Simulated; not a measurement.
PbO (Litharge): convergence with k mesh

Crystal: PbO (Litharge).

```
Pb O
1.0
     3.99000    0.00000    0.00000
     0.00000    3.99000    0.00000
     0.00000    0.00000    5.01000
Pb O
2 2
Direct
  0.50000 0.00000 0.76000
  0.00000 0.50000 0.24000
  0.50000 0.50000 0.00000
  0.00000 0.00000 0.00000
```

```yaml
Program: an electronic-structure code
Task: convergence study
Functional: HSE06
Potentials_or_basis: built-in PAW
Cutoff: "420 eV (not typed: the program's choice for these potentials)"
k_mesh: 2 × 2 × 2
Occupations: gaussian, width 0.05 eV
Spin: no spin polarisation
```

These are the settings of the first run; the series varies k mesh, with any setting tied to it.

Hardware: 2 threads of Intel(R) Xeon(R) Processor @ 2.50GHz (Skylake/Cascade Lake), on a shared host.

Problem. The values tried are 2 × 2 × 2, 3 × 3 × 2, 3 × 3 × 3, 4 × 4 × 3, 5 × 5 × 4, 6 × 6 × 5, 8 × 8 × 6, 9 × 9 × 7, 11 × 11 × 9, loosest first. From which on does the largest force stay within 0.005 eV/Å of the tightest run that finished?

Solution. From 4 × 4 × 3 on.

| k mesh | energy less the tightest run, at zero smearing (meV/atom) | pressure (GPa) | largest force (eV/Å) | gap on the mesh (eV) | SCF cycles | CPU time (s) | peak memory (GiB) |
| --- | --- | --- | --- | --- | --- | --- | --- |
| 2 × 2 × 2 | -8.11 | -1.24 | 0.712 | 1.803 | 19 | 35 | 0.58 |
| 3 × 3 × 2 | -0.85 | -0.90 | 0.613 | 2.858 | 19 | 48 | 0.66 |
| 3 × 3 × 3 | -1.20 | -0.94 | 0.606 | 2.856 | 20 | 60 | 0.72 |
| 4 × 4 × 3 | 0.75 | -0.85 | 0.647 | 1.805 | 18 | 98 | 1.1 |
| 5 × 5 × 4 | 0.03 | -0.87 | 0.647 | 2.255 | 17 | 180 | 1.6 |
| 6 × 6 × 5 | 0.01 | -0.87 | 0.647 | 1.806 | 17 | 320 | 2.6 |
| 8 × 8 × 6 | -0.01 | -0.87 | 0.647 | 1.806 | 17 | 660 | 4.8 |
| 9 × 9 × 7 | 0.00 | -0.87 | 0.647 | 1.959 | 17 | 1100 | 4.3 |
| 11 × 11 × 9 | timed out after 680 s | - | - | - | - | - | - |

Against the tightest run, the energy stays within 1 meV/atom from 4 × 4 × 3 on; the pressure stays within 0.1 GPa from 3 × 3 × 2 on. Not settled before the last step: the gap on the mesh (to 0.01 eV). Meshes of other sizes hit other points, so gaps and Fermi surfaces needn't settle smoothly. The tightest run that finished is the yardstick and may itself not be fully converged.

Caveat, for the tightest run too: odd divisions of the mesh miss points on the zone boundary, where band edges often lie, so the gap on the mesh can be too wide; spin-orbit coupling is left out, which as a rule narrows the gap of such compounds by several tenths of an eV; the PAW data sets come from PBE, with cores solved anew for the run's functional, which leaves a small shift of forces and pressure; the thresholds are loose for stress.
